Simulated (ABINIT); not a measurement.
# WC (Qusongite) (P-6m2) in ABINIT: further runs

The runs below take WC (Qusongite) through band structure, equation of state, with AM05, RPBE+D3(BJ).

Everything below comes from runs of ABINIT 10.8.3 (patched build). Logs are shortened: lines on timing, memory, paths and dates and some standing lists are left out, and cuts for length are marked. The log counts tension as positive stress, the text compression.

## Step 1: The crystal as given

Symmetry: P-6m2, No. 187, hexagonal system. Conventional cell: a = 2.907 Å, b = 2.907 Å, c = 2.837 Å, α = 90.00°, β = 90.00°, γ = 120.00°. W (site symmetry -6m2) is surrounded by 6 C at 2.20 Å. C (site symmetry -6m2) is surrounded by 6 W at 2.20 Å.

## Step 2: Band structure, AM05

run.abi reads:

```
# Datasets: ground state, then fixed potential
ndtset 2

# Pseudopotentials
pp_dirpath "./"
pseudos "W.GGA_PBE-JTH.xml, C.GGA_PBE-JTH.xml"

# Structure
acell 3*1.0 Angstrom
rprim
     2.9065000000     0.0000000000     0.0000000000
    -1.4532500000     2.5171028361     0.0000000000
     0.0000000000     0.0000000000     2.8366000000
ntypat 2
znucl 74 6
natom 2
typat 1 2
xcart
     0.0000000000     0.0000000000     0.0000000000
     1.4532500001     0.8390342786     1.4183000000 Angstrom

# Plane-wave basis
ecut 20.0
pawecutdg 40.0

# Exchange and correlation
ixc -120135

# Bands and occupations
occopt 3
tsmear 0.05 eV

# SCF cycle
nstep 100

# Output
iomode 3
prtwf 0
prteig 0
prtebands 0
prtden1 1

# Dataset 1
kptopt1 1
ngkpt1 10 10 9
nshiftk1 1
shiftk1 0.0 0.0 0.0
nband1 13
tolvrs1 1.0e-9

# Dataset 2: bands along G-M-K-G-A-L-H-A
iscf2 -2
getden2 1
nband2 17
nbdbuf2 2
tolwfr2 1.0e-12
kptopt2 -7
ndivsm2 6
prteig2 1
prtvol2 -3
kptbounds2
     0.0000000000     0.0000000000     0.0000000000
     0.5000000000     0.0000000000     0.0000000000
     0.3333333333     0.3333333333     0.0000000000
     0.0000000000     0.0000000000     0.0000000000
     0.0000000000     0.0000000000     0.5000000000
     0.5000000000     0.0000000000     0.5000000000
     0.3333333333     0.3333333333     0.5000000000
     0.0000000000     0.0000000000     0.5000000000
```

Potentials or basis: JTH PAW PBE v2.0.

On the command line:

```bash
$ abinit run.abi > log 2>&1
```

run.abo:

```text
.Version 10.8.3 of ABINIT
 DATASET    1 : space group P-6 m 2 (#187); Bravais hP (primitive hexag.)
================================================================================
 Values of the parameters that define the memory need for DATASET  1.
     intxc =       0    ionmov =       0      iscf =      17    lmnmax =      18
     lnmax =       6     mgfft =      24  mpssoang =       3    mqgrid =    3001
     natom =       2  nloc_mem =       2    nspden =       1   nspinor =       1
    nsppol =       1      nsym =      12    n1xccc =       1    ntypat =       2
    occopt =       3   xclevel =       2
       mpw =         617          nfft =       13824          nkpt =          70
 PAW method is used; the additional fine FFT grid is defined by:
   mgfftf=        32    nfftf =     32768
================================================================================
================================================================================

 DATASET    2 : space group P-6 m 2 (#187); Bravais hP (primitive hexag.)
================================================================================
 Values of the parameters that define the memory need for DATASET  2.
     intxc =       0    ionmov =       0      iscf =      -2    lmnmax =      18
     lnmax =       6     mgfft =      24  mpssoang =       3    mqgrid =    3001
     natom =       2  nloc_mem =       2    nspden =       1   nspinor =       1
    nsppol =       1      nsym =      12    n1xccc =       1    ntypat =       2
    occopt =       3   xclevel =       2
       mpw =         617          nfft =       13824          nkpt =          66
 PAW method is used; the additional fine FFT grid is defined by:
   mgfftf=        32    nfftf =     32768
================================================================================
================================================================================

--------------------------------------------------------------------------------
------------- Echo of variables that govern the present computation ------------
--------------------------------------------------------------------------------
 -outvars: echo values of preprocessed input variables --------
            acell      1.8897261259E+00  1.8897261259E+00  1.8897261259E+00 Bohr
              amu      1.83850000E+02  1.20110000E+01
             ecut      2.00000000E+01 Hartree
           getden1          0
           getden2          1
             iscf1         17
             iscf2         -2
              ixc     -120135
           jdtset        1    2
           kptopt1          1
           kptopt2         -7
         kptrlatt       10    0    0      0   10    0      0    0    9
          kptrlen1     4.82435742E+01
          kptrlen2     3.00000000E+01
            natom           2
            nband1         13
            nband2         17
           nbdbuf1          0
           nbdbuf2          2
           ndtset           2
           ndivsm1          0
           ndivsm2          6
            ngfft          24      24      24
          ngfftdg          32      32      32
             nkpt1         70
             nkpt2         66
            nstep         100
             nsym          12
           ntypat           2
           occopt           3
        pawecutdg      4.00000000E+01 Hartree
         pawxcdev           0
        prtebands           0
           prteig1          0
           prteig2          1
           prtvol1          0
           prtvol2         -3
            prtwf           0
            rprim      2.9065000000E+00  0.0000000000E+00  0.0000000000E+00
                      -1.4532500000E+00  2.5171028361E+00  0.0000000000E+00
                       0.0000000000E+00  0.0000000000E+00  2.8366000000E+00
           shiftk1     0.00000000E+00  0.00000000E+00  0.00000000E+00
           shiftk2     5.00000000E-01  5.00000000E-01  5.00000000E-01
          spgroup         187
           tolvrs1     1.00000000E-09
           tolvrs2     0.00000000E+00
           tolwfr1     0.00000000E+00
           tolwfr2     1.00000000E-12
           tsmear      1.83746611E-03 Hartree
            typat      1  2
           useylm           1
           xangst      0.0000000000E+00  0.0000000000E+00  0.0000000000E+00
[... 235 lines left out ...]
         ecut(hartree)=     20.000   => boxcut(ratio)=   2.17051

 Fine grid specifications (used for densities):

 getcut: wavevector=  0.0000  0.0000  0.0000  ngfft=  32  32  32
         ecut(hartree)=     40.000   => boxcut(ratio)=   2.04638
--------------------------------------------------------------------------------

================================================================================
 Non-SCF case, kpt    1 (  0.00000  0.00000  0.00000), residuals and eigenvalues=
  5.55E-13  2.12E-13  9.75E-13  5.08E-13  2.74E-13  3.26E-13  4.08E-13  4.25E-13
  2.51E-13  6.58E-13  1.02E-13  7.04E-13  2.05E-13  8.80E-14  6.81E-13  5.95E-11
  8.16E-10
 -2.3594E+00 -1.0347E+00 -1.0308E+00 -1.0308E+00 -1.6973E-01  2.0099E-01
  2.3819E-01  2.3819E-01  3.6507E-01  4.7901E-01  4.7901E-01  5.6870E-01
  5.6870E-01  5.9775E-01  8.8589E-01  9.7627E-01  9.7627E-01
 Non-SCF case, kpt    2 (  0.05000  0.00000  0.00000), residuals and eigenvalues=
  5.27E-13  4.93E-13  2.14E-13  5.20E-13  3.43E-13  9.33E-13  2.79E-13  1.73E-13
  2.54E-13  4.54E-13  9.02E-14  4.90E-13  9.66E-13  6.20E-13  4.33E-13  2.82E-11
  9.26E-10
[... 437 lines left out ...]
 Non-SCF case, kpt   65 (  0.02778  0.02778  0.50000), residuals and eigenvalues=
  9.05E-13  6.24E-13  1.27E-13  4.87E-13  4.87E-13  1.20E-13  5.39E-13  2.03E-13
  5.47E-13  7.74E-13  4.18E-13  2.95E-13  4.93E-13  4.94E-13  5.05E-13  5.63E-12
  2.74E-05
 -2.3578E+00 -1.0619E+00 -1.0290E+00 -1.0285E+00 -2.0406E-02  4.4224E-02
  2.8386E-01  2.8528E-01  3.3444E-01  3.4151E-01  4.9974E-01  5.2702E-01
  5.3211E-01  7.3371E-01  7.9995E-01  1.0011E+00  1.2145E+00
 Non-SCF case, kpt   66 (  0.00000  0.00000  0.50000), residuals and eigenvalues=
  4.58E-13  7.46E-13  2.86E-13  6.85E-13  1.90E-13  2.80E-13  2.54E-13  2.40E-13
  4.79E-13  2.21E-13  3.35E-13  6.20E-13  4.65E-13  2.52E-13  8.19E-14  1.68E-12
  5.15E-06
 -2.3579E+00 -1.0621E+00 -1.0283E+00 -1.0283E+00 -1.9614E-02  4.1315E-02
  2.8697E-01  2.8697E-01  3.3864E-01  3.3864E-01  4.9663E-01  5.2730E-01
  5.2730E-01  7.2875E-01  7.9430E-01  1.0024E+00  1.2177E+00

--- !ResultsGS
iteration_state: {dtset: 2, }
comment   : Summary of ground state results
lattice_vectors:
- [  5.4924890,   0.0000000,   0.0000000, ]
- [ -2.7462445,   4.7566350,   0.0000000, ]
- [  0.0000000,   0.0000000,   5.3603971, ]
lattice_lengths: [   5.49249,    5.49249,    5.36040, ]
lattice_angles: [ 90.000,  90.000, 120.000, ] # degrees, (23, 13, 12)
lattice_volume:   1.4004448E+02
convergence: {deltae:  0.000E+00, res2:  0.000E+00, residm:  9.972E-13, diffor:  0.000E+00, }
etotal    :  -7.48321793E+01
entropy   :   0.00000000E+00
fermie    :   3.60388734E-01
cartesian_stress_tensor: null
pressure_GPa: null
xred      :
- [  0.0000E+00,   0.0000E+00,   0.0000E+00,  W]
- [  6.6667E-01,   3.3333E-01,   5.0000E-01,  C]
cartesian_forces: null
force_length_stats: {min: null, max: null, mean: null, }
...

 Integrated electronic density in atomic spheres:
 ------------------------------------------------
 Atom  Sphere_radius  Integrated_density
    1        2.41189         11.88888156
    2        1.50737          2.44131862

================================================================================

 ----iterations are completed or convergence reached----

 Mean square residual over all n,k,spin=   45.029E-14; max=  99.716E-14
 reduced coordinates (array xred) for    2 atoms
       0.000000000000      0.000000000000      0.000000000000
       0.666666666667      0.333333333333      0.500000000000

 cartesian coordinates (angstrom) at end:
    1      0.00000000000000     0.00000000000000     0.00000000000000
    2      1.45325000000000     0.83903427870000     1.41830000000000
 length scales=  1.889726125908  1.889726125908  1.889726125908 bohr
              =  1.000000000000  1.000000000000  1.000000000000 angstroms
 Eigenvalues (hartree) for nkpt=  66  k points:
 kpt#   1, nband= 17, wtk=  1.00000, kpt=  0.0000  0.0000  0.0000 (reduced coord)
  -2.35938   -1.03475   -1.03078   -1.03078   -0.16973    0.20099    0.23819    0.23819
   0.36507    0.47901    0.47901    0.56870    0.56870    0.59775    0.88589    0.97627
   0.97627
 kpt#   2, nband= 17, wtk=  1.00000, kpt=  0.0500  0.0000  0.0000 (reduced coord)
  -2.35933   -1.03465   -1.03156   -1.03096   -0.16727    0.20194    0.23454    0.24047
   0.35715    0.47811    0.48774    0.56347    0.56693    0.60528    0.88014    0.98141
   0.98732
 kpt#   3, nband= 17, wtk=  1.00000, kpt=  0.1000  0.0000  0.0000 (reduced coord)
  -2.35918   -1.03436   -1.03380   -1.03146   -0.16006    0.20219    0.22726    0.24719
   0.33873    0.47556    0.50839    0.54958    0.56203    0.62559    0.86961    0.99636
   1.01214
 kpt#   4, nband= 17, wtk=  1.00000, kpt=  0.1500  0.0000  0.0000 (reduced coord)
  -2.35894   -1.03724   -1.03391   -1.03225   -0.14856    0.19311    0.22705    0.25791
   0.31696    0.47166    0.53068    0.53304    0.55503    0.65384    0.86235    1.01978
   1.03767
 kpt#   5, nband= 17, wtk=  1.00000, kpt=  0.2000  0.0000  0.0000 (reduced coord)
[... 233 lines left out ...]
   0.31011    0.36462    0.51760    0.52824    0.56614    0.76830    0.83812    0.98756
   1.17253
 kpt#  64, nband= 17, wtk=  1.00000, kpt=  0.0556  0.0556  0.5000 (reduced coord)
  -2.35769   -1.06152   -1.03090   -1.02891   -0.02269    0.05267    0.27448    0.28120
   0.32365    0.35015    0.50763    0.52686    0.54573    0.74776    0.81561    0.99663
   1.20310
 kpt#  65, nband= 17, wtk=  1.00000, kpt=  0.0278  0.0278  0.5000 (reduced coord)
  -2.35783   -1.06193   -1.02897   -1.02845   -0.02041    0.04422    0.28386    0.28528
   0.33444    0.34151    0.49974    0.52702    0.53211    0.73371    0.79995    1.00109
   1.21449
 kpt#  66, nband= 17, wtk=  1.00000, kpt=  0.0000  0.0000  0.5000 (reduced coord)
  -2.35788   -1.06207   -1.02830   -1.02830   -0.01961    0.04131    0.28697    0.28697
   0.33864    0.33864    0.49663    0.52730    0.52730    0.72875    0.79430    1.00235
   1.21766

== END DATASET(S) ==============================================================
================================================================================

 -outvars: echo values of variables after computation  --------
            acell      1.8897261259E+00  1.8897261259E+00  1.8897261259E+00 Bohr
           etotal1    -7.4832179274E+01
            fcart1    -0.0000000000E+00 -0.0000000000E+00 -0.0000000000E+00
                      -0.0000000000E+00 -0.0000000000E+00 -0.0000000000E+00
            rprim      2.9065000000E+00  0.0000000000E+00  0.0000000000E+00
                      -1.4532500000E+00  2.5171028361E+00  0.0000000000E+00
                       0.0000000000E+00  0.0000000000E+00  2.8366000000E+00
           strten1     1.5647993853E-04  1.5647993851E-04  1.9095287900E-04
                       0.0000000000E+00  0.0000000000E+00  0.0000000000E+00
           xangst      0.0000000000E+00  0.0000000000E+00  0.0000000000E+00
                       1.4532500000E+00  8.3903427870E-01  1.4183000000E+00
             xred      0.0000000000E+00  0.0000000000E+00  0.0000000000E+00
                       6.6666666667E-01  3.3333333333E-01  5.0000000000E-01
 Calculation completed.
```

Wall time 23 s (1 thread of Intel Xeon 6975P-C (Granite Rapids), shared host); peak memory 0.11 GiB.

Results:

| Property | Result |
| --- | --- |
| Free energy | -2036.2873 eV |
| Pressure | -4.9 GPa |
| Band gap on the k mesh | none (metal or under the smearing width) |
| Valence electrons inside the program's atomic spheres | W 11.89; C 2.44 |

Levels at the corners of the path, in eV from the Fermi level:
```
point  band 5  band 6  band 7  band 8  band 9  band 10  band 11  band 12  band 13  band 14
    Γ  -14.43   -4.34   -3.33   -3.33    0.13     3.23     3.23     5.67     5.67     6.46
    M  -11.03   -7.05   -3.61   -3.59   -0.43     2.33     4.54     4.91     6.90     9.71
    K  -10.26   -6.59   -4.60   -3.43    0.59     1.02     2.07     3.24     9.23    15.24
    Γ  -14.43   -4.34   -3.33   -3.33    0.13     3.23     3.23     5.67     5.67     6.46
    A  -10.34   -8.68   -2.00   -2.00   -0.59    -0.59     3.71     4.54     4.54    10.02
    L  -11.22   -6.47   -4.31   -4.19    0.28     4.45     5.33     6.68     9.22    10.08
    H  -10.86   -7.25   -5.41   -1.60   -0.65     4.42     6.44     7.63     9.07    10.12
    A  -10.34   -8.68   -2.00   -2.00   -0.59    -0.59     3.71     4.54     4.54    10.02
```

Caveat: the PAW data sets were made with another functional, which shifts forces and pressure a little; spin-orbit coupling is left out, which moves the levels of the heavy elements.

## Step 3: Equation of state, RPBE+D3(BJ)

run.py reads:

```python
import json, os
import numpy as np
from ase.eos import EquationOfState
from ase.units import GPa
from ase.calculators.mixing import SumCalculator
from dftd3.ase import DFTD3
from ase.calculators.abinit import Abinit, AbinitProfile
from ase import Atoms

atoms = Atoms(['W', 'C'],
              cell=[[2.9065, 0.0, 0.0], [-1.45325, 2.5171028361, 0.0], [0.0, 0.0, 2.8366]],
              scaled_positions=[[0.0, 0.0, 0.0], [0.6666666667, 0.3333333333, 0.5]],
              pbc=True)

profile = AbinitProfile(command='abinit', pp_paths=[os.path.abspath('pseudos')])
params = dict(
    pps='pawxml', xc='PBE',
    ecut=544.2277,
    pawecutdg=1088.4554,
    kptopt=1,
    ngkpt=[10, 10, 9],
    nshiftk=1,
    shiftk=[0.0, 0.0, 0.0],
    ixc=15,
    nband=13,
    occopt=3,
    tsmear=0.05,
    nstep=100,
    tolvrs=1e-09,
    prtwf=0,
    prtden=0,
)

cell0 = atoms.cell.copy()
volumes, energies = [], []
for i, x in enumerate([0.94, 0.96, 0.98, 1.0, 1.02, 1.04, 1.06]):
    atoms.set_cell(cell0 * x ** (1 / 3), scale_atoms=True)
    atoms.calc = SumCalculator([Abinit(profile=profile, directory=f'v{i}', **params), DFTD3(method='rpbe', damping='d3bj')])
    volumes.append(atoms.get_volume() / len(atoms))
    dft, disp = atoms.calc.mixer.calcs
    energies.append((dft.get_property('free_energy', atoms) + disp.get_property('energy', atoms)) / len(atoms))
    print(f'{x:5.2f} {volumes[-1]:10.5f} A^3/atom {energies[-1]:14.6f} eV/atom', flush=True)
    json.dump(dict(volumes=volumes, energies=energies), open('results.json', 'w'))
v0, e0, b0 = EquationOfState(volumes, energies, eos='birchmurnaghan').fit()
print(f'V0 {v0:.4f} A^3/atom  E0 {e0:.6f} eV/atom  B0 {b0 / GPa:.2f} GPa')
```

Potentials or basis: JTH PAW PBE v2.0.

On the command line:

```bash
$ python run.py
```

Run time: 92 s. Hardware: 1 thread of Intel Xeon 6975P-C (Granite Rapids), shared host; peak memory 0.11 GiB.

The run converged. Its results:

| Property | Result |
| --- | --- |
| Equilibrium volume | 9.61 Å³/atom (rough: see the caveat) |
| Bulk modulus at fixed shape and positions | 479 GPa (rough) |

Energy against volume, from the lowest point:
```
volume (Å³/atom)  energy (meV/atom)
           9.754               0.00
           9.961              14.99
          10.169              40.98
          10.376              76.98
          10.584             121.94
          10.791             174.89
          10.999             234.91
```

Caveat: pressures at fixed basis lie under the slope of the energies; the minimum lies near or beyond the end of the volumes run; the log and the count of SCF iterations are those of the last ABINIT call alone; the cell was scaled at fixed shape and fractional positions, which overstates the stiffness of a crystal with free parameters, most of all of layers and chains; the PAW data sets were made with another functional, which shifts forces and pressure a little. Spin-orbit coupling is left out, which matters for the levels of W.
